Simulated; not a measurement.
# YbS (Fm-3m): a series of runs

Aim: see how the results for YbS move with the level of theory and the settings. Levels: PBEsol+D4, RPBE+D3(BJ). Tasks: relaxation of cell and atoms.

Program: an electronic-structure code. These are calculated values, not measurements. Logs are shortened: lines on timing, memory, paths and dates and some standing lists are left out, and cuts for length are marked.

### Step 1. The structure

The structure is cubic, space group Fm-3m (No. 225). Conventional cell: a = 5.677 Å, b = 5.677 Å, c = 5.677 Å, α = 90.00°, β = 90.00°, γ = 90.00°. Yb (site symmetry m-3m) has 6 S at 2.84 Å as nearest neighbours. S (site symmetry m-3m) is surrounded by 6 Yb at 2.84 Å.

### Step 2. Relaxation of cell and atoms, PBEsol+D4, collinear spin, ferromagnetic start

Input file input.yaml:

```yaml
crystal:
  lattice:
    - [0.0, 2.8385, 2.8385]
    - [2.8385, 0.0, 2.8385]
    - [2.8385, 2.8385, 0.0]
  atoms:
    - { symbol: Yb, position: [0.5, 0.5, 0.5], spin: 1.0 }
    - { symbol: S, position: [0.0, 0.0, 0.0] }
hamiltonian:
  xc: pbesol
  pseudopotentials: { kind: paw }
  dispersion: d4
magnetization:
  spin_polarized: true
kpoints:
  mp_grid: { grid: [8, 8, 8] }
scf:
  occupations: { method: fermi_dirac, width: 0.05 }
output:
  forces: true
  stress: true
  write_density: true
  write_potential: true
  elf: true
  volumetric_format: npy
relax:
  f_tol: 0.01
  max_steps: 40
  cell: { stress_tol: 0.05 }
```

Potentials or basis: built-in PAW.

Launch:

```
dft run input.yaml --threads 2 --pin off --max-ram 5632MiB --backend cpu --events-out ev --progress --plain --runs-dir out
```

Output:

```text
Warning: where an SCF of this run starts from atoms to list the orders of its open shells, Yb (site 0, from 0) starts with 0.44 μB on its 4f shell and 0.44 μB on its 5d shell, in the place of the 1.00 μB that the deck gives it: its open shells can hold no more by Hund's first rule. To start from spheres of the given moment, type scf.initial_density.shell_occupations: []
Warning: RAYON_NUM_THREADS=2 ignored (pool sized by the plan → 2); use --threads N
Engine: dft, aarch64-unknown-linux-gnu
Pseudopotentials: kind: paw
Pseudopotential: Yb, paw, valence charge 24, recommended cutoff 420 eV (normal), Yb.paw
Pseudopotential: S, paw, valence charge 6, recommended cutoff 420 eV (normal), S.paw
Functional definition: PBEsol
  exchange = pbesol_x
  correlation = pbesol_c
Crystal: 2 atoms, lattice volume = 45.740 Å³
Basis set: ecut = 420 eV, 893 PW (Γ), exchange–correlation on 54×54×54 points (8 copies of the dense FFT grid, shifted against one another)
Bands: 20, of which v1, the nominal top of the filled ones, is band 15 counted from 1 (14 counted from 0)
Symmetry: 48 space group operations
Space group: Fm-3m (ITA 225), of the structure as read, at distance tolerance 3.6e-5 Å
Magnetic group: BNS 225.116 (UNI 1618), of the structure as read, at distance tolerance 3.6e-5 Å
k-points: 29 of 512
Non-local potential: Yb, projectors of the file, l = 0: 3, l = 1: 2, l = 2: 2, l = 3: 3
Non-local potential: S, projectors of the file, l = 0: 2, l = 1: 2, l = 2: 2
PAW form: soft (Blöchl's): semilocal exchange-correlation on the pseudo side does not see the compensation charge
PAW frozen core: Yb, regenerated for the run's functional, and the local potential with it (the file was generated under x = pbe(κ = 0.804, μ = 0.2195149727645171), c = pbe(β = 0.06672455060314922))
PAW frozen core: S, regenerated for the run's functional, and the local potential with it (the file was generated under x = pbe(κ = 0.804, μ = 0.2195149727645171), c = pbe(β = 0.06672455060314922))
PAW one-centre angular grid: Yb, 590 points (default); XC on 64 Gauss nodes
PAW one-centre angular grid: S, 110 points (default); XC on 64 Gauss nodes
Initial density: superposition of atomic densities (chi_scale 0.1, normalization cell)
Starting moments: Σ|m| = 1 μB on 1 of 2 sites
Initial wavefunctions: pseudopotential atomic-orbital guess
Functional: x = pbesol(κ = 0.804, μ = 0.12345679012345678), c = pbesol(β = 0.046)
iter 1 solved again at ethr=2.82e-3 eV; its pass at ethr=3.10e-3 eV (dr2=8.46e-1 eV) is discarded
SCF iter   1: F=—  HF=-14566.260987 eV  |F-HF|=—  |Δ(HF+E_count)|=         —  Δρ=3.64e-2 (↑3.64e-2 ↓2.36e-2)  dr2=8.47e-1  dr2_m=2.85e-1  M=0.138 μB ∫|m|=0.173 μB  β_m=0.30  ethr=2.82e-3  ⟨swp⟩=1.0  Hψ=7382  notcnv=0
Mixer restart at iter 1: flushing history
preconditioner: auto → Kerker (q_TF=auto, 2.543 Å⁻¹)  [metal: Δε(μ)=0.091 eV  Ē_g=10.787 eV  σ=0.050 eV  W_gap=0.42  n_scr=14 (ndim 8)  ℏωp=29.1 eV  f_vac=0.000  D(μ)=2.41/eV (n_scr^D=14)]
spin=Collinear: Kerker preconditioning applied to the charge; magnetization (m = ρ↑ − ρ↓) channel mixes plain (no charge-response kernel on spin).
SCF iter   2: F=—  HF=-14566.128187 eV  |F-HF|=—  |Δ(HF+E_count)|=   1.33e-1  Δρ=2.34e-2 (↑2.34e-2 ↓2.08e-2)  dr2=4.09e-1  dr2_m=1.55e-1  M=0.113 μB ∫|m|=0.144 μB  β_m=0.61  ethr=2.82e-3  ⟨swp⟩=2.5  Hψ=1642  notcnv=0
SCF iter   3: F=—  HF=-14566.371155 eV  |F-HF|=—  |Δ(HF+E_count)|=   2.43e-1  Δρ=1.95e-2 (↑1.95e-2 ↓7.46e-3)  dr2=2.66e-1  dr2_m=1.86e-2  M=0.029 μB ∫|m|=0.042 μB  β_m=0.46  ethr=1.36e-3  ⟨swp⟩=3.9  Hψ=3491  notcnv=0  defer=25
SCF iter   4: F=—  HF=-14566.083407 eV  |F-HF|=—  |Δ(HF+E_count)|=   2.88e-1  Δρ=5.58e-3 (↑2.58e-3 ↓5.58e-3)  dr2=1.92e-2  dr2_m=1.90e-3  M=0.007 μB ∫|m|=0.014 μB  β_m=0.73  ethr=8.88e-4  ⟨swp⟩=3.0  Hψ=2922  notcnv=0  defer=27
SCF iter   5: F=—  HF=-14566.101392 eV  |F-HF|=—  |Δ(HF+E_count)|=   1.80e-2  Δρ=4.22e-3 (↑2.50e-3 ↓4.22e-3)  dr2=1.83e-2  dr2_m=3.73e-4  M=-0.000 μB ∫|m|=0.003 μB  β_m=0.86  ethr=6.41e-5  ⟨swp⟩=2.4  Hψ=2123  notcnv=0  defer=27
SCF iter   6: F=—  HF=-14566.121717 eV  |F-HF|=—  |Δ(HF+E_count)|=   2.03e-2  Δρ=1.77e-3 (↑1.65e-3 ↓1.77e-3)  dr2=7.12e-3  dr2_m=2.22e-6  M=0.000 μB ∫|m|=0.001 μB  β_m=0.93  ethr=6.11e-5  ⟨swp⟩=2.3  Hψ=2311  notcnv=0  defer=28
SCF iter   7: F=—  HF=-14566.123560 eV  |F-HF|=—  |Δ(HF+E_count)|=   1.84e-3  Δρ=4.19e-4 (↑3.40e-4 ↓4.19e-4)  dr2=3.81e-4  dr2_m=1.36e-5  M=0.001 μB ∫|m|=0.002 μB  β_m=0.97  ethr=2.37e-5  ⟨swp⟩=2.5  Hψ=2793  notcnv=0  defer=30
SCF iter   8: F=—  HF=-14566.123423 eV  |F-HF|=—  |Δ(HF+E_count)|=   1.37e-4  Δρ=1.83e-4 (↑1.83e-4 ↓1.29e-4)  dr2=3.32e-5  dr2_m=3.88e-7  M=0.000 μB ∫|m|=0.001 μB  β_m=0.98  ethr=1.27e-6  ⟨swp⟩=2.0  Hψ=2033  notcnv=0  defer=30
SCF iter   9: F=—  HF=-14566.123497 eV  |F-HF|=—  |Δ(HF+E_count)|=   7.39e-5  Δρ=7.23e-5 (↑7.23e-5 ↓6.42e-5)  dr2=6.89e-6  dr2_m=9.62e-9  M=0.000 μB ∫|m|=0.000 μB  β_m=0.99  ethr=1.11e-7  ⟨swp⟩=2.0  Hψ=2065  notcnv=0  defer=30
SCF iter  10: F=—  HF=-14566.123509 eV  |F-HF|=—  |Δ(HF+E_count)|=   1.22e-5  Δρ=1.60e-5 (↑4.59e-6 ↓1.60e-5)  dr2=1.44e-7  dr2_m=1.76e-8  M=-0.000 μB ∫|m|=0.000 μB  β_m=1.00  ethr=2.30e-8  ⟨swp⟩=2.7  Hψ=2340  notcnv=0  defer=30
SCF iter  11: F=—  HF=-14566.123509 eV  |F-HF|=—  |Δ(HF+E_count)|=   1.86e-8  Δρ=6.95e-6 (↑5.57e-6 ↓6.95e-6)  dr2=5.80e-8  dr2_m=2.45e-10  M=0.000 μB ∫|m|=0.000 μB  β_m=1.00  ethr=4.80e-10  ⟨swp⟩=3.0  Hψ=2474  notcnv=0  defer=30
SCF iter  12: F=—  HF=-14566.123509 eV  |F-HF|=—  |Δ(HF+E_count)|=   1.30e-7  Δρ=2.42e-6 (↑1.86e-6 ↓2.42e-6)  dr2=6.35e-9  dr2_m=4.22e-11  M=0.000 μB ∫|m|=0.000 μB  β_m=1.00  ethr=1.93e-10  ⟨swp⟩=2.0  Hψ=2034  notcnv=0  defer=30
SCF iter  13: F=-14566.123509 eV  HF=-14566.123509 eV  |F-HF|=1.36e-9  |Δ(HF+E_count)|=   1.07e-8  Δρ=9.88e-7 (↑8.22e-7 ↓9.88e-7)  dr2=1.25e-9  dr2_m=3.03e-12  M=0.000 μB ∫|m|=0.000 μB  ethr=2.12e-11  ⟨swp⟩=6.2  Hψ=7702  notcnv=0
[... 64 lines left out ...]
SCF iter   3: F=—  HF=-14566.280008 eV  |F-HF|=—  |Δ(HF+E_count)|=   2.72e-7  Δρ=3.02e-5 (↑3.01e-5 ↓3.02e-5)  dr2=1.28e-6  dr2_m=9.10e-13  M=0.000 μB ∫|m|=0.000 μB  β_m=0.37  ethr=8.53e-9  ⟨swp⟩=3.1  Hψ=2264  notcnv=0
SCF iter   4: F=—  HF=-14566.280007 eV  |F-HF|=—  |Δ(HF+E_count)|=   6.39e-7  Δρ=4.38e-6 (↑4.38e-6 ↓4.38e-6)  dr2=8.89e-9  dr2_m=5.26e-13  M=0.000 μB ∫|m|=0.000 μB  β_m=0.43  ethr=4.27e-9  ⟨swp⟩=2.7  Hψ=2156  notcnv=0
SCF iter   5: F=—  HF=-14566.280007 eV  |F-HF|=—  |Δ(HF+E_count)|=   1.09e-8  Δρ=1.87e-6 (↑1.84e-6 ↓1.87e-6)  dr2=3.09e-9  dr2_m=2.32e-13  M=0.000 μB ∫|m|=0.000 μB  β_m=0.62  ethr=2.96e-11  ⟨swp⟩=2.4  Hψ=1998  notcnv=0
SCF iter   6: F=—  HF=-14566.280007 eV  |F-HF|=—  |Δ(HF+E_count)|=   8.76e-9  Δρ=3.41e-7 (↑3.23e-7 ↓3.41e-7)  dr2=1.08e-10  dr2_m=6.38e-14  M=0.000 μB ∫|m|=0.000 μB  β_m=0.76  ethr=1.03e-11  ⟨swp⟩=2.0  Hψ=2036  notcnv=0
SCF iter   7: F=—  HF=-14566.280007 eV  |F-HF|=—  |Δ(HF+E_count)|=   1.93e-9  Δρ=4.95e-7 (↑4.83e-7 ↓4.95e-7)  dr2=3.05e-10  dr2_m=1.50e-14  M=0.000 μB ∫|m|=0.000 μB  β_m=0.76  ethr=1.00e-12  ⟨swp⟩=2.2  Hψ=2129  notcnv=0
SCF iter   8: F=—  HF=-14566.280007 eV  |F-HF|=—  |Δ(HF+E_count)|=   1.07e-9  Δρ=4.84e-8 (↑4.84e-8 ↓4.36e-8)  dr2=2.20e-12  dr2_m=3.97e-15  M=-0.000 μB ∫|m|=0.000 μB  β_m=0.88  ethr=1.00e-12  ⟨swp⟩=3.0  Hψ=2282  notcnv=0
SCF iter   9: F=-14566.280007 eV  HF=-14566.280007 eV  |F-HF|=1.64e-11  |Δ(HF+E_count)|=    0.00e0  Δρ=8.13e-8 (↑7.94e-8 ↓8.13e-8)  dr2=8.69e-12  dr2_m=4.39e-16  M=-0.000 μB ∫|m|=0.000 μB  ethr=1.00e-12  ⟨swp⟩=6.0  Hψ=6594  notcnv=0
the starting moments were not kept: the SCF closed with an absolute magnetisation of 3.8e-8 μB, where they sum to 1 μB in size (1 site). That is at most 0.1 of that sum. Measured as dr2_m measures the in/out step, that magnetisation stands 9.2e-16 eV from none, at or under the dr2_threshold of 2.0e-11 eV: it is no larger than a step whose dr2_m would equal this threshold.
SCF 5 converged in 9 iterations: F = -14566.280007 eV  dr2 = 8.69e-12
relax step   5: F+E_penalty+E_count = -14566.28000714 eV  Δ(F+E_penalty+E_count) = +8.967e-4 eV  max|allowed force component| = 2.189e-29 eV/Å  Δτ_max = 0.0000 Å  P = -0.037 GPa  Ω = 39.932 Å³  stress off target by 3.66e-2 GPa  SCF on the basis re-selected at this cell (its energy is not comparable with the rows above)  (9 SCF iters)
basis re-selected at this cell: Δ(F+E_penalty+E_count) = +8.967e-4 eV, ΔP = -0.027 GPa vs the last step (what re-selecting the basis moved, of the pressure what is left beyond the Pulay correction that the steps carried, after the strain that the cell walked since its last selection, with what the two solves' SCF thresholds leave and, on support functions, any second-order correction that the steps lacked; it is no measure of the basis error at this ecutwfc). This SCF's stress stands 3.66e-2 GPa from its target on what of the cell is left free (relax.cell.stress_tol is 5.00e-2 GPa) and its largest allowed force component is 2.19e-29 eV/Å (relax.f_tol is 1.00e-2 eV/Å): within both
SCF converged after 9 iterations
Magnetization: -0.0000 μB (15.0000 up, 15.0000 down)
Absolute magnetization: 0.0000 μB (∫|ρ↑−ρ↓|, with the PAW one-centre terms)
Spin contamination: 0.0000 ħ² per cell (⟨S²⟩ above its minimum at these occupations)
Per-site moments (μB) at R_I (Å): [(-1.5801285693368874e-8, 1.1190670316390166), (-5.276072611937451e-9, 1.1190670316390166)]
Free energy (F): -14566.280007 eV
Harris-Foulkes:  -14566.280007 eV  (|F-HF|=1.64e-11)
Internal energy: -14566.268764 eV  (E = F + TS)
E sigma→0 (E₀):  -14566.274386 eV
Entropy (-TS):   -0.011243 eV (-5.622 meV/atom)
Fermi energy:    13.808189 eV
--- Per-component energies (eV) ---
  E_band       = 110.151227
  E_kinetic    = 471.532665
  E_local      = -6031.332303  (includes V_loc(G=0)·N_el)
  E_nonlocal   = 574.541197
  E_hartree    = 2637.952035
  E_xc         = -263.113410
  E_vxc        = -296.689519  (∫ρ·V_xc dr)
  E_paw        = -7816.774516  (= ΣΔE_a)
  E_vpaw       = 116.194810  (= ΣTr[D̂ρ^β])
  E_aug_tail   = 0.000004  (compensation charges beyond the density's cutoff)
  E_ewald      = -4139.838920
  E_disp       = -0.426660  (pairwise vdW)
  E_core_change = 1.191143  (= ΣΔE_core)
  E_smearing   = -0.011243  (= −TS)
  E_closure    = 0.000000  (closes the sum)
  Σ components = -14566.280007   (vs F -14566.280007, Δ=0.00e0)
--- Forces (eV/Å), atoms counted from 1 ---
  atom   1  Yb     0.00000000     0.00000000     0.00000000
  atom   2  S     -0.00000000     0.00000000     0.00000000
  max |Σ_I F_I| component: 4.04e-29 eV/Å
--- Stress (GPa, compression-positive) ---
       -0.036628      -0.000000      -0.000000
       -0.000000      -0.036628      -0.000000
       -0.000000      -0.000000      -0.036628
  P = ⅓ Tr σ = -0.0366 GPa (-0.366 kbar)
--- Band table (eV; the first three rows and the last of 58) ---
  k-point 0 ↑: bands = ["-37.5590", "-9.8517", "-9.8517", "-9.8517", "-0.6826", "11.0412", "11.0412", "11.0412", "13.3462", "13.4864", "13.4864", "13.4864", "13.8554", "13.8554", "13.8554", "15.2940", "15.2940", "15.2940", "15.7550", "16.3696"]
  k-point 1 ↑: bands = ["-37.5572", "-9.9133", "-9.8563", "-9.8563", "-0.4893", "10.2882", "10.7674", "10.7674", "13.3371", "13.4583", "13.4583", "13.4870", "13.6365", "13.6836", "13.6836", "15.4294", "15.6715", "15.6715", "16.7414", "17.0996"]
  k-point 2 ↑: bands = ["-37.5530", "-10.0563", "-9.8672", "-9.8672", "0.0043", "8.8868", "10.2122", "10.2122", "13.3118", "13.4080", "13.4080", "13.4884", "13.5024", "13.5133", "13.5133", "15.7261", "16.6077", "16.6077", "18.5145", "18.7748"]
  k-point 28 ↓: bands = ["-37.5430", "-10.0570", "-10.0570", "-9.9921", "0.4578", "9.1248", "9.4248", "9.4248", "13.3418", "13.3418", "13.4121", "13.4121", "13.4344", "13.4760", "13.5104", "16.4389", "16.4389", "17.6972", "19.6875", "20.4336"]
--- Relaxed structure (4 steps of the walk, 4 accepted, 1 SCFs on fresh bases) ---
  F+E_penalty+E_count = -14566.28000714 eV   max|allowed force component| = 2.189e-29 eV/Å   (the final SCF, on the basis selected at the relaxed cell)
  cell:  # Å, volume = 39.9325 Å³
    - [-8.789516756744892e-34, 2.712889773670343, 2.712889773670343]
    - [2.712889773670343, 6.623983642764268e-34, 2.712889773670343]
    - [2.712889773670343, 2.712889773670343, 1.9107645123358464e-34]
  atoms:
    - { symbol: Yb, position: [0.5, 0.5, 0.5] }
    - { symbol: S, position: [1.2368538998089505e-35, -9.541444369974156e-36, -8.834670713115021e-36] }
```

Run time: 13 s. Hardware: 2 threads of Arm Neoverse V1, shared host; peak memory 0.37 GiB.

What came out:

| Item | Value |
| --- | --- |
| Free energy | -14566.2800 eV |
| Relaxed volume | 19.97 Å³/atom |
| Relaxed cell | a = 3.837 Å, b = 3.837 Å, c = 3.837 Å, α = 60.00°, β = 60.00°, γ = 60.00° |
| Space group after relaxing (to 0.05 Å) | Fm-3m (No. 225) |
| Energy gained by relaxing | 78.2 meV/atom |
| Ionic steps | 5 |
| Pressure after relaxing | 0.0 GPa |
| Band gap on the k mesh | none (metal or under the smearing width) |
| Net moment | 0.00 μB per cell |
| Absolute moment | 0.00 μB per cell |

The path:
```
step  energy change (eV)  largest force (eV/Å)  volume (Å³)
   1              0.0000                0.0000        45.74
   2             -0.1557                0.0000        39.37
   3             -0.1572                0.0000        40.07
   4             -0.1574                0.0000        39.93
   5             -0.1565                0.0000        39.93
```

Final structure:
```cif
data_structure
_symmetry_space_group_name_H-M 'P 1'
_symmetry_Int_Tables_number 1
_cell_length_a 3.8366
_cell_length_b 3.8366
_cell_length_c 3.8366
_cell_angle_alpha 60.000
_cell_angle_beta 60.000
_cell_angle_gamma 60.000
_cell_volume 39.93
loop_
_atom_site_label
_atom_site_type_symbol
_atom_site_fract_x
_atom_site_fract_y
_atom_site_fract_z
_atom_site_occupancy
Yb1 Yb 0.50000 0.50000 0.50000 1
S1 S 0.00000 0.00000 0.00000 1
```

Caveat: the plane-wave basis is chosen anew once the cell has moved, so the energies of steps on either side of that aren't comparable; spin-orbit coupling is left out, which moves the levels of the heavy elements; the volume moved by -13 % from the deposited cell, more than functionals usually miss; without U or exact exchange the f levels are misplaced, which can close gaps and shift moments and volumes; pairwise dispersion overbinds metals, which lowers pressure and volume; the PAW data sets come from PBE, with cores solved anew for the run's functional, which leaves a small shift of forces and pressure; the starting moments weren't kept. With open d or f shells a metallic result of PBEsol can be an artefact of self-interaction; +U or a hybrid may open a gap.

[end of part 1 of 2]
